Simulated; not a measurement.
# EuCd2Sb2: what the numbers say

**What was measured.** From “Magnetic exchange induced Weyl state in a semimetal EuCd2Sb2”, 2019, arxiv:1903.12532, for a bulk crystal of EuCd2Sb2: lattice constant a 4.6926 ± 0.0006 Å; lattice constant c 7.7072 ± 0.0008 Å.

Level of theory: DFT, r²SCAN, scalar-relativistic, collinear spin; plane waves to 500 eV with PAW datasets, Γ-centred 8×8×4 mesh, 0.05 eV Gaussian smearing; PAW files: the program's generated set soft_2.

The chain of runs began from a structure of the Materials Project database, expanded in volume; all values here are this work's own. Such entries can be computed or ordered models and not known phases.

The relaxed structure (symmetry read at 0.01 Å). The structure is trigonal, space group P-3m1 (No. 164). Conventional cell: a = 4.743 Å, b = 4.743 Å, c = 7.683 Å, α = 90.00°, β = 90.00°, γ = 120.00°. Cd (site symmetry 3m) is surrounded by 4 Sb at 2.89 to 2.99 Å. Eu (site symmetry -3m) has 6 Sb at 3.33 Å as nearest neighbours. Sb (site symmetry 3m) has 4 Cd at 2.89 to 2.99 Å as nearest neighbours. (Shells end 15 % past the nearest neighbour.)

Results at this level of theory:

```
Volume                                                : 29.94 Å³/atom
Band gap                                              : zero (metallic)
Density of states at the Fermi level                  : about 0.04 states/(eV·atom) (so small a value isn't resolved on this mesh)
Magnetic state                                        : ferromagnetic (the only order tried)
Site spin moments                                     : Eu 6.91 μB
Spin moment of the cell                               : 6.98 μB
Bader charges                                         : Cd 0.35; Eu 1.35; Sb -1.03 e
f electrons (orthogonalised atomic orbitals)          : Eu 6.96
Formation energy from the elements (0 K, uncorrected) : -0.65 eV/atom
Bulk modulus (Birch–Murnaghan)                        : 43 GPa
Pressure derivative B0′                               : 4.3
```

Task: Should it be a metal or an insulator?

Result: Formal charges Cd²⁺, Eu²⁺, Sb³⁻ leave Eu²⁺ with an open 4f⁷ shell. The run still finds no gap: within 0.1 eV of the Fermi level the projected states are 56 % Eu 4f, 23 % Sb 5p, 12 % Cd 5s.

Hund's first rule gives Eu²⁺ with 7 f electrons 7 unpaired spins, a spin moment of 7 μB; the run has 6.91 μB on Eu (atomic spheres) and 6.96 f electrons on orthogonalised orbitals. The moment is close to the ion's, so in this run the shell is localised and nearly fully polarised.

Bader charges against formal ones: Cd +0.35 (+2), Eu +1.35 (+2), Sb −1.03 (−3). The cations give up 34 % of the formal charge; Bader charges stay under formal ones because the anions' density reaches into the cations' basins, the more so the higher the formal charge and the softer the anion.

Task: How stiff is it, in energy terms?

Result: B0·V0 = 42.9 GPa × 29.93 Å³ = 8.01 eV/atom sets the scale: near the minimum ΔE ≈ ½ B0 V0 x², with x = V/V0 − 1, and a pressure of 0.4 GPa squeezes the volume by about 1 %. At the ends of the curve: x = −4.0 % predicts 6.3 meV/atom and the run gives 6.8; x = +7.0 % predicts 19.8 meV/atom and the run gives 17.6. The curve is steeper than the parabola on the compressed side and flatter on the expanded side: the bulk modulus rises with pressure.

**Against experiment.** A measured lattice constant a of EuCd2Sb2 is 4.6926 Å (“Magnetic exchange induced Weyl state in a semimetal EuCd2Sb2”, 2019, arxiv:1903.12532); the calculated 4.743 Å misses it by +1.1 %. 2 values of this kind are on record (4.6926 to 4.703 Å); this one was drawn at random, those with a stated uncertainty first. Against the measured lattice constant c of EuCd2Sb2, 7.7072 Å (“Magnetic exchange induced Weyl state in a semimetal EuCd2Sb2”, 2019, arxiv:1903.12532), the calculated 7.683 Å is off by -0.3 %. 2 values of this kind are on record (7.7072 to 7.7267 Å); this one was drawn at random, those with a stated uncertainty first. The calculation is for a static lattice, without zero-point motion or thermal expansion.

Semilocal functionals without a Hubbard U often give a metal, as here, for f-electron compounds that are insulators. Spin–orbit coupling, which matters for such heavy elements, is left out. The run wasn't fully tested for a lower electronic state. Site moments are of spin, integrated over atomic spheres. Only parallel moments were tried, so the real magnetic order may be another.

Time and hardware: 6 of the runs behind this (inputs of 5 atoms) needed 89 s to 1.7 min of wall time each (median 95 s), on 4 threads of Arm Neoverse V2. Launch command: `dft run input.yaml --threads 4 --pin off --max-ram 7168MiB --backend cpu --events-out ev --progress --plain --runs-dir out`. The hosts were shared, so the times are rough. The program was a development build.
